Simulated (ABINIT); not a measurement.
Crystal: In2Au.

```
Au In
1.0
     0.00000    3.25100    3.25100
     3.25100    0.00000    3.25100
     3.25100    3.25100    0.00000
Au In
1 2
Direct
  0.00000 0.00000 0.00000
  0.75000 0.75000 0.75000
  0.25000 0.25000 0.25000
```

Program: ABINIT 10.8.3 (patched build). Alike in all runs: no spin polarisation; cell as given; smearing fermi-dirac 0.05 eV.

Order these runs on this cell by their pressure, lowest first.
A. level LDA; potentials or basis JTH PAW LDA v2.0; k mesh 3 × 3 × 3; cutoff (eV) 680; fine-grid cutoff 1278.94 eV; mesh quality coarse
B. level SOGGA; potentials or basis JTH PAW PBE v2.0; k mesh 7 × 7 × 7; cutoff (eV) 680; fine-grid cutoff 1278.94 eV; mesh quality not flagged
C. level BP86; potentials or basis JTH PAW PBE v2.0; k mesh 7 × 7 × 7; cutoff (eV) 680; fine-grid cutoff 1278.94 eV; mesh quality not flagged
D. level r2SCAN; potentials or basis JTH PAW PBE v2.0; k mesh 4 × 4 × 4; cutoff (eV) 816; fine-grid cutoff 1414.99 eV; mesh quality coarse

A (-2.3 GPa), B (-0.3 GPa), D (2.1 GPa), C (6.6 GPa).

Caveats: some runs use coarse meshes; the PAW data sets were made with another functional, which shifts forces and pressure a little (some runs).

Runs at the PBE level aren't shown here.

Wall times with 3 atoms in the input: LDA single point, 28 s; r2SCAN single point, 2.7 min; SOGGA band structure, 7.4 min; BP86 band structure, 11 min. They ran on one thread of Arm Neoverse N1 or Arm Neoverse V1. Launch command: `abinit run.abi > log 2>&1`. The times give a sense of scale, and aren't a controlled comparison. The hosts were shared with other jobs, which can slow a run.
